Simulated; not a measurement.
# InGaN2: an axial (c/a) deformation path

The task here is to estimate one member of a computed series from the others.

Program: an electronic-structure code. Level of theory: DFT r2SCAN, scalar-relativistic, plane waves, PAW. These are calculated values, not measurements.

1 further run of the same task is left out (set aside as unsound or not needed). Runs told in other sessions of the task aren't counted.

## The structure to begin with

It takes space group P3m1 (No. 156, trigonal). Conventional cell: a = 3.359 Å, b = 3.359 Å, c = 5.505 Å, α = 90.00°, β = 90.00°, γ = 120.00°. In (site symmetry 3m) has 4 N at 2.10 to 2.18 Å in its first shell of neighbours. Ga (site symmetry 3m) is surrounded by 4 N at 1.92 to 2.03 Å. N (site symmetry 3m) is surrounded by 1 Ga at 1.92 Å and 3 In at 2.10 Å. N (site symmetry 3m) is surrounded by 3 Ga at 2.03 Å and 1 In at 2.18 Å.

Structure file:

```cif
data_structure
_symmetry_space_group_name_H-M 'P 1'
_symmetry_Int_Tables_number 1
_cell_length_a 3.3594
_cell_length_b 3.3594
_cell_length_c 5.5049
_cell_angle_alpha 90.000
_cell_angle_beta 90.000
_cell_angle_gamma 120.000
_cell_volume 53.80
loop_
_atom_site_label
_atom_site_type_symbol
_atom_site_fract_x
_atom_site_fract_y
_atom_site_fract_z
_atom_site_occupancy
In1 In 0.00000 0.00000 0.99764 1
Ga1 Ga 0.66667 0.33333 0.49549 1
N1 N 0.66667 0.33333 0.14619 1
N2 N 0.00000 0.00000 0.60229 1
```

It goes back to an entry of the Materials Project, which need not be the stable form.

This cell was relaxed beforehand with the same method: volume 13.45 Å³/atom, gap on the mesh 0.67 eV.

Set-up of the first run:

Contents of input.yaml:

```yaml
crystal:
  lattice:
    - [3.35937331, 0.0, 0.0]
    - [-1.679686655, 2.9093026272, 0.0]
    - [0.0, 0.0, 5.5048904207]
  atoms:
    - { symbol: In, position: [0.0, 0.0, 0.9976350861] }
    - { symbol: Ga, position: [0.6666666667, 0.3333333333, 0.4954855882] }
    - { symbol: "N", position: [0.6666666667, 0.3333333333, 0.1461883372] }
    - { symbol: "N", position: [0.0, 0.0, 0.6022899885] }
basis:
  ecutwfc: 500
kpoints:
  mp_grid: { grid: [12, 12, 6] }
hamiltonian:
  xc: r2scan
scf:
  occupations: { method: gaussian, width: 0.05 }
output:
  forces: true
  stress: true
  eigenvalues: true
```

Launch:

```sh
$ dft run input.yaml --threads 1 --pin off --max-ram 2560MiB --backend cpu --events-out ev --progress --plain --runs-dir out
```

Steps of the session up to this table: The reference: the undisturbed cell on the scan's mesh; ρ = 0.850; ρ = 1.200; Point ρ = 0.920; ρ = 1.100; ρ = 0.960; At ρ = 1.050; At ρ = 0.800; At ρ = 1.300.

One of the session's tables, all rows but one given; the rest of the session is left out.

The scan, with free energies counted from the undisturbed cell:

| ρ | ΔE (meV/atom) | pressure (GPa) | gap on the mesh (eV) |
| --- | --- | --- | --- |
| 0.800 | 511.4 | 15.3 | 0.70 |
| 0.850 | 260.0 | 8.2 | 0.76 |
| 0.920 | ? | ? | ? |
| 0.960 | 15.0 | 0.7 | 0.76 |
| 1.000 | 0.0 | 0.0 | 0.67 |
| 1.050 | 20.1 | 0.2 | 0.48 |
| 1.100 | 74.2 | 1.4 | 0.20 |
| 1.200 | 254.7 | 5.9 | 0.00 |
| 1.300 | 497.0 | 12.0 | 0.00 |

**Question.** Estimate the row for ρ = 0.920.

Worked estimate for «ΔE (meV/atom)». A straight line through the neighbours (0.850, 260.0) and (0.960, 15.0) gives 260.0 + (15.0 − 260.0) × (0.920 − 0.850) / (0.960 − 0.850) = 104.1; a parabola fitted to 4 rows on both sides gives 58.5.

**Answer.** ΔE (meV/atom): 64.6; pressure (GPa): 2.4; gap on the mesh (eV): 0.79. In «ΔE (meV/atom)» the line misses by +39.5 and the parabola by -6.1.

Where the gap reads zero, the mesh chosen for the insulator is on the coarse side.

Limits of these values: The final runs have no spin polarisation, so a magnetic state may lie lower.

Wall time of the runs with 4 atoms in the input, where recorded: r2SCAN single point (9 runs), 19 to 25 s each; r2SCAN cell relaxation, 2.3 min. They ran on one thread of AMD EPYC 7R43 (Zen 3). Each time covers all that its run computed. The hosts were shared, so the times are rough. The program was a development build.
